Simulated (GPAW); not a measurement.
Set up this calculation in GPAW 26.7.0, as an ASE script.

| Quantity | Value |
| --- | --- |
| Task | band structure |
| Functional | PBE |
| Potentials or basis | GPAW PAW data sets (gpaw-data 1.2.1) |
| Cutoff | 600 eV |
| Basis | pw |
| k mesh | 7 × 7 × 3 |
| Occupations | fermi-dirac, width 0.05 eV |
| Spin | spin-orbit coupling, no magnetisation |
| Maxiter | 150 |
| Band path | GMKGALHA,LM,KH |
| Band points | 60 |
| spin axis theta (degrees) | 0 |
| spin axis phi (degrees) | 0 |
| Soc after scf | second variation |

The system is TaSe2.

```
Ta Se
1.0
     3.50985    0.00000    0.00000
    -1.75492    3.03962    0.00000
     0.00000    0.00000    6.59960
Ta Se
1 2
Direct
  0.00000 0.00000 0.00000
  0.33333 0.66667 0.24661
  0.66667 0.33333 0.75339
```

The cell is a database's computed one.

The input as run:

run.py

```python
import numpy as np
from ase import Atoms
from ase.dft.bandgap import bandgap
from ase.io import write
from ase.units import GPa
from gpaw import GPAW, PW
from gpaw.spinorbit import soc_eigenstates

atoms = Atoms(['Ta', 'Se', 'Se'],
              cell=[[3.5098476785, 0.0, 0.0],
                    [-1.7549238393, 3.039617253, 0.0],
                    [0.0, 0.0, 6.59959885]],
              scaled_positions=[[0.0, 0.0, 0.0],
                                [0.3333333333, 0.6666666667, 0.24660727],
                                [0.6666666667, 0.3333333333, 0.75339273]],
              pbc=True)

calc = GPAW(mode=PW(600),
            xc='PBE',
            kpts={'size': (7, 7, 3), 'gamma': True},
            occupations={'name': 'fermi-dirac', 'width': 0.05},
            nbands=25,
            convergence={'density': 1e-05, 'energy': 1e-05},
            maxiter=150,
            txt='gpaw.txt')
atoms.calc = calc
energy = atoms.get_potential_energy()
forces = atoms.get_forces()
stress = atoms.get_stress()
calc.write('gs.gpw')
write('result.traj', atoms)
print(f'Energy: {energy:.6f} eV')
print('Forces (eV/A):')
print(forces.round(4))
print('Stress (GPa):', (stress / GPa).round(3))
print('Fermi level:', round(calc.get_fermi_level(), 4), 'eV')
print(f'Gap: {bandgap(calc)[0]:.4f} eV, direct: {bandgap(calc, direct=True)[0]:.4f} eV')

path = atoms.cell.bandpath('GMKGALHA,LM,KH', npoints=60, eps=1e-4)
bs_calc = calc.fixed_density(kpts=path, symmetry='off', nbands=41,
                             convergence={'bands': 'CBM+6.0', 'eigenstates': 1e-6}, txt='bands.txt')
bs = bs_calc.band_structure()
bs.write('bs.json')
print(f'Gap on the path: {bandgap(bs_calc)[0]:.4f} eV')

soc = soc_eigenstates(bs_calc, theta=0, phi=0)
np.savetxt('soc_bands.dat', soc.eigenvalues(), fmt='%.4f')
mesh = soc_eigenstates('gs.gpw', theta=0, phi=0)
np.savetxt('soc_mesh.dat', mesh.eigenvalues(), fmt='%.4f')
print('Fermi level with spin-orbit coupling:', round(mesh.fermi_level, 4), 'eV')
```

Potentials or basis: GPAW PAW data sets (gpaw-data 1.2.1), pw.

The run is started by

```bash
$ OMP_NUM_THREADS=1 python run.py
```

Results of the run:

The pressure is 1.4 GPa. The largest force is 0.350 eV/Å and the band gap along the path is none (metal or under the smearing width).

Caveat: spin-orbit coupling was added after a scalar SCF, so levels and gaps hold it while energy, forces, pressure and moments don't; this program's spin-orbit splittings come out too wide for heavy elements; this functional lacks dispersion, which binds the layers, so the pressure and a relaxed spacing across them are unreliable.

Wall time 37 s on 1 thread of Intel(R) Xeon(R) Platinum 8488C (Sapphire Rapids), on a shared host, peak memory 0.36 GiB.
